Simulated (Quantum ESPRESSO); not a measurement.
Input of a Quantum ESPRESSO 7.5 run:

pw.in

```
&CONTROL
  calculation = 'scf'
  prefix = 'pwscf'
  outdir = './tmp'
  pseudo_dir = './pseudo'
  tprnfor = .true.
  tstress = .true.
  disk_io = 'low'
/
&SYSTEM
  ibrav = 0
  nat = 2
  ntyp = 2
  ecutwfc = 55
  ecutrho = 440
  nbnd = 22
  input_dft = 'pz'
  occupations = 'smearing'
  smearing = 'fd'
  degauss = 0.00367493
/
&ELECTRONS
  conv_thr = 4d-10
  electron_maxstep = 120
  mixing_beta = 0.5
/
ATOMIC_SPECIES
Lu   174.9668 Lu.paw.z_25.atompaw.wentzcovitch.v1.2.upf
As    74.9216 As.pbe-n-rrkjus_psl.0.2.UPF
CELL_PARAMETERS angstrom
   0.0000000000    2.8381907470    2.8381907470
   2.8381907470    0.0000000000    2.8381907470
   2.8381907470    2.8381907470    0.0000000000
ATOMIC_POSITIONS crystal
Lu     0.5000000000    0.5000000000    0.5000000000
As     0.0000000000    0.0000000000    0.0000000000
K_POINTS automatic
8 8 8 0 0 0
```

File bands.in:

```
&CONTROL
  calculation = 'bands'
  prefix = 'pwscf'
  outdir = './tmp'
  pseudo_dir = './pseudo'
  disk_io = 'low'
  verbosity = 'high'
/
&SYSTEM
  ibrav = 0
  nat = 2
  ntyp = 2
  ecutwfc = 55
  ecutrho = 440
  nbnd = 22
  input_dft = 'pz'
  occupations = 'smearing'
  smearing = 'fd'
  degauss = 0.00367493
/
&ELECTRONS
  conv_thr = 1d-08
  electron_maxstep = 120
  mixing_beta = 0.5
  diago_full_acc = .true.
/
ATOMIC_SPECIES
Lu   174.9668 Lu.paw.z_25.atompaw.wentzcovitch.v1.2.upf
As    74.9216 As.pbe-n-rrkjus_psl.0.2.UPF
CELL_PARAMETERS angstrom
   0.0000000000    2.8381907470    2.8381907470
   2.8381907470    0.0000000000    2.8381907470
   2.8381907470    2.8381907470    0.0000000000
ATOMIC_POSITIONS crystal
Lu     0.5000000000    0.5000000000    0.5000000000
As     0.0000000000    0.0000000000    0.0000000000
K_POINTS crystal
60
 0.0000000000  0.0000000000  0.0000000000 1
 0.0625000000  0.0000000000  0.0625000000 1
 0.1250000000  0.0000000000  0.1250000000 1
 0.1875000000  0.0000000000  0.1875000000 1
 0.2500000000  0.0000000000  0.2500000000 1
 0.3125000000  0.0000000000  0.3125000000 1
 0.3750000000  0.0000000000  0.3750000000 1
 0.4375000000  0.0000000000  0.4375000000 1
 0.5000000000  0.0000000000  0.5000000000 1
 0.5000000000  0.0625000000  0.5625000000 1
 0.5000000000  0.1250000000  0.6250000000 1
 0.5000000000  0.1875000000  0.6875000000 1
 0.5000000000  0.2500000000  0.7500000000 1
 0.4375000000  0.3125000000  0.7500000000 1
 0.3750000000  0.3750000000  0.7500000000 1
 0.3375000000  0.3375000000  0.6750000000 1
 0.3000000000  0.3000000000  0.6000000000 1
 0.2625000000  0.2625000000  0.5250000000 1
 0.2250000000  0.2250000000  0.4500000000 1
 0.1875000000  0.1875000000  0.3750000000 1
 0.1500000000  0.1500000000  0.3000000000 1
 0.1125000000  0.1125000000  0.2250000000 1
 0.0750000000  0.0750000000  0.1500000000 1
 0.0375000000  0.0375000000  0.0750000000 1
 0.0000000000  0.0000000000  0.0000000000 1
 0.0625000000  0.0625000000  0.0625000000 1
 0.1250000000  0.1250000000  0.1250000000 1
 0.1875000000  0.1875000000  0.1875000000 1
 0.2500000000  0.2500000000  0.2500000000 1
 0.3125000000  0.3125000000  0.3125000000 1
 0.3750000000  0.3750000000  0.3750000000 1
 0.4375000000  0.4375000000  0.4375000000 1
 0.5000000000  0.5000000000  0.5000000000 1
 0.5250000000  0.4500000000  0.5250000000 1
 0.5500000000  0.4000000000  0.5500000000 1
 0.5750000000  0.3500000000  0.5750000000 1
 0.6000000000  0.3000000000  0.6000000000 1
 0.6250000000  0.2500000000  0.6250000000 1
 0.5833333333  0.2500000000  0.6666666667 1
 0.5416666667  0.2500000000  0.7083333333 1
 0.5000000000  0.2500000000  0.7500000000 1
 0.5000000000  0.2857142857  0.7142857143 1
 0.5000000000  0.3214285714  0.6785714286 1
 0.5000000000  0.3571428571  0.6428571429 1
 0.5000000000  0.3928571429  0.6071428571 1
 0.5000000000  0.4285714286  0.5714285714 1
 0.5000000000  0.4642857143  0.5357142857 1
 0.5000000000  0.5000000000  0.5000000000 1
 0.4821428571  0.4821428571  0.5357142857 1
 0.4642857143  0.4642857143  0.5714285714 1
 0.4464285714  0.4464285714  0.6071428571 1
 0.4285714286  0.4285714286  0.6428571429 1
 0.4107142857  0.4107142857  0.6785714286 1
 0.3928571429  0.3928571429  0.7142857143 1
 0.3750000000  0.3750000000  0.7500000000 1
 0.6250000000  0.2500000000  0.6250000000 1
 0.5937500000  0.1875000000  0.5937500000 1
 0.5625000000  0.1250000000  0.5625000000 1
 0.5312500000  0.0625000000  0.5312500000 1
 0.5000000000  0.0000000000  0.5000000000 1
```

Potentials or basis: SSSP 1.3 efficiency PBE.

Launch:

```sh
$ OMP_NUM_THREADS=1 pw.x -in pw.in > pw.out
$ OMP_NUM_THREADS=1 pw.x -in bands.in > bands.out
```

(1) Predict the pressure.

(2) Predict the band gap on the k mesh.

Results:

(1) -4.9 GPa.

(2) none (metal or under the smearing width).

Caveat: the potentials were made for another functional, which shifts forces and pressure; spin-orbit coupling is left out, which moves the levels of the heavy elements.

Time and hardware: the LDA band structure behind this (2 atoms in its input) took 86 s (wall time) on one thread of Arm Neoverse V1. The host was shared with other jobs.
